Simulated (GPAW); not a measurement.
Write an ASE script for GPAW 26.7.0 that does the following.

- Task: single point
- Functional: PBE
- Potentials or basis: GPAW PAW data sets (gpaw-data 1.2.1), newer versions
- Cutoff: 450 eV
- Basis: pw
- k mesh: 6 × 6 × 6
- Occupations: fermi-dirac, width 0.01 eV
- Spin: no spin polarisation
- Maxiter: 150
- Data set: S v3

The structure of HgS lies in POSCAR:

```
HgS
1.0
    0.0000000000      2.9258500000      2.9258500000
    2.9258500000      0.0000000000      2.9258500000
    2.9258500000      2.9258500000      0.0000000000
Hg S
1 1
Direct
    0.0000000000      0.0000000000      0.0000000000
    0.7500000000      0.7500000000      0.7500000000
```

Measurements of this composition are mostly on another form, of space group No. 152.

These files were run (other wordings do the same):

run.py

```python
from ase.dft.bandgap import bandgap
from ase.io import read, write
from ase.units import GPa
from gpaw import GPAW, PW

atoms = read('POSCAR')

calc = GPAW(mode=PW(450),
            xc='PBE',
            kpts={'size': (6, 6, 6), 'gamma': True},
            occupations={'name': 'fermi-dirac', 'width': 0.01},
            setups={'S': 'v3'},
            nbands=-9,
            convergence={'density': 1e-05, 'energy': 1e-05},
            maxiter=150,
            txt='gpaw.txt')
atoms.calc = calc
energy = atoms.get_potential_energy()
forces = atoms.get_forces()
stress = atoms.get_stress()
calc.write('gs.gpw')
write('result.traj', atoms)
print(f'Energy: {energy:.6f} eV')
print('Forces (eV/A):')
print(forces.round(4))
print('Stress (GPa):', (stress / GPa).round(3))
print('Fermi level:', round(calc.get_fermi_level(), 4), 'eV')
print(f'Gap: {bandgap(calc)[0]:.4f} eV, direct: {bandgap(calc, direct=True)[0]:.4f} eV')
```

Potentials or basis: GPAW PAW data sets (gpaw-data 1.2.1), newer versions, pw.

Launch:

```bash
$ OMP_NUM_THREADS=1 python run.py
```

It gave:

```yaml
Pressure: 4.5 GPa
Band_gap_on_the_k_mesh: none (metal or under the smearing width)
```

Caveat: the cutoff is short for stress and forces, so pressures can be off by a GPa or more.

Wall time 11 s on 1 thread of Arm Neoverse V1, on a shared host, peak memory 0.14 GiB.
